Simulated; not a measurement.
Input, command and steps of a relaxation.

```yaml
crystal:
  lattice:
    - [3.1874546469, 0.0, 0.0]
    - [0.0, 3.6778289325, 0.0]
    - [0.0, 0.0, 8.138532149]
  atoms:
    - { symbol: Al, position: [0.0, 0.5, 0.1029888513] }
    - { symbol: Al, position: [0.5, 0.0, 0.8970111487] }
    - { symbol: Cl, position: [0.5, 0.5, 0.3115927879] }
    - { symbol: Cl, position: [0.0, 0.0, 0.6884072121] }
    - { symbol: O, position: [0.5, 0.5, 0.9515143023] }
    - { symbol: O, position: [0.0, 0.0, 0.0484856977] }
basis:
  ecutwfc: 420
kpoints:
  mp_grid: { grid: [8, 6, 4] }
hamiltonian:
  xc: pbe
  dispersion: d3bj
scf:
  occupations: { method: gaussian, width: 0.02 }
output:
  forces: true
  stress: true
  eigenvalues: true
relax:
  adjacent_minimum: "off"
  f_tol: 0.01
  max_steps: 30
  cell: { stress_tol: 0.1, fix: [volume] }
```

```bash
dft run input.yaml --threads 1 --pin off --max-ram 2560MiB --backend cpu --events-out ev --progress --plain --runs-dir out
```

The calculation used DFT PBE+D3(BJ), scalar-relativistic, plane waves, PAW.

The volume is held at 1.06 times that of the relaxed cell.

Of 7 frames 6 are shown, positions in Å and forces in eV/Å; the SCF threshold varies from step to step. Steps run on the plane waves of an earlier cell, with a Pulay correction in the pressure. The basis is chosen afresh for the last frame, the zero of the energies, and at times for earlier ones too; energy and pressure step there, also at an unchanged geometry.

```xyz
6
Lattice="3.1875 0.0000 0.0000 0.0000 3.6778 0.0000 0.0000 0.0000 8.1385" Properties=species:S:1:pos:R:3:forces:R:3 pbc="T T T" step=1 free_energy_over_end_meV_per_atom=3.78 pressure_GPa=-3.59
Al    0.0000    1.8389    0.8382    0.0000    0.0000   -0.0726
Al    1.5937    0.0000    7.3004    0.0000    0.0000    0.0726
Cl    1.5937    1.8389    2.5359    0.0000    0.0000   -0.2595
Cl    0.0000    0.0000    5.6026    0.0000    0.0000    0.2595
O     1.5937    1.8389    7.7439    0.0000    0.0000    0.1234
O     0.0000    0.0000    0.3946    0.0000    0.0000   -0.1234
6
Lattice="3.1769 0.0000 0.0000 0.0000 3.6640 0.0000 0.0000 0.0000 8.1965" Properties=species:S:1:pos:R:3:forces:R:3 pbc="T T T" step=2 free_energy_over_end_meV_per_atom=0.95 pressure_GPa=-2.21
Al    0.0000    1.8320    0.8340    0.0000    0.0000   -0.0953
Al    1.5884    0.0000    7.3625    0.0000    0.0000    0.0953
Cl    1.5884    1.8320    2.5176    0.0000    0.0000   -0.0585
Cl    0.0000    0.0000    5.6789    0.0000    0.0000    0.0585
O     1.5884    1.8320    7.8050    0.0000    0.0000    0.0478
O     0.0000    0.0000    0.3915    0.0000    0.0000   -0.0478
6
Lattice="3.1567 0.0000 0.0000 0.0000 3.6479 0.0000 0.0000 0.0000 8.2852" Properties=species:S:1:pos:R:3:forces:R:3 pbc="T T T" step=3 free_energy_over_end_meV_per_atom=0.12 pressure_GPa=-0.93
Al    0.0000    1.8239    0.8314    0.0000    0.0000   -0.0166
Al    1.5784    0.0000    7.4539    0.0000    0.0000    0.0166
Cl    1.5784    1.8239    2.5154    0.0000    0.0000   -0.0015
Cl    0.0000    0.0000    5.7698    0.0000    0.0000    0.0015
O     1.5784    1.8239    7.8945    0.0000    0.0000    0.0086
O     0.0000    0.0000    0.3907    0.0000    0.0000   -0.0086
6
Lattice="3.1621 0.0000 0.0000 0.0000 3.6476 0.0000 0.0000 0.0000 8.2717" Properties=species:S:1:pos:R:3:forces:R:3 pbc="T T T" step=4 free_energy_over_end_meV_per_atom=0.09 pressure_GPa=-0.99
Al    0.0000    1.8238    0.8298    0.0000    0.0000   -0.0020
Al    1.5811    0.0000    7.4419    0.0000    0.0000    0.0020
Cl    1.5811    1.8238    2.5125    0.0000    0.0000    0.0079
Cl    0.0000    0.0000    5.7592    0.0000    0.0000   -0.0079
O     1.5811    1.8238    7.8823    0.0000    0.0000   -0.0010
O     0.0000    0.0000    0.3895    0.0000    0.0000    0.0010
6
Lattice="3.1621 0.0000 0.0000 0.0000 3.6476 0.0000 0.0000 0.0000 8.2717" Properties=species:S:1:pos:R:3:forces:R:3 pbc="T T T" step=5 free_energy_over_end_meV_per_atom=0.01 pressure_GPa=-0.98
Al    0.0000    1.8238    0.8298    0.0000    0.0000   -0.0025
Al    1.5811    0.0000    7.4419    0.0000    0.0000    0.0025
Cl    1.5811    1.8238    2.5125    0.0000    0.0000    0.0078
Cl    0.0000    0.0000    5.7592    0.0000    0.0000   -0.0078
O     1.5811    1.8238    7.8823    0.0000    0.0000   -0.0011
O     0.0000    0.0000    0.3895    0.0000    0.0000    0.0011
6
Lattice="3.1603 0.0000 0.0000 0.0000 3.6467 0.0000 0.0000 0.0000 8.2785" Properties=species:S:1:pos:R:3:forces:R:3 pbc="T T T" step=7 free_energy_over_end_meV_per_atom=0.00 pressure_GPa=-0.94
Al    0.0000    1.8233    0.8303    0.0000    0.0000    0.0013
Al    1.5802    0.0000    7.4483    0.0000    0.0000   -0.0013
Cl    1.5802    1.8233    2.5138    0.0000    0.0000    0.0006
Cl    0.0000    0.0000    5.7647    0.0000    0.0000   -0.0006
O     1.5802    1.8233    7.8889    0.0000    0.0000    0.0003
O     0.0000    0.0000    0.3897    0.0000    0.0000   -0.0003
```

The run took 59 s on 1 thread of Arm Neoverse V1, on a shared host, peak memory 0.4 GiB.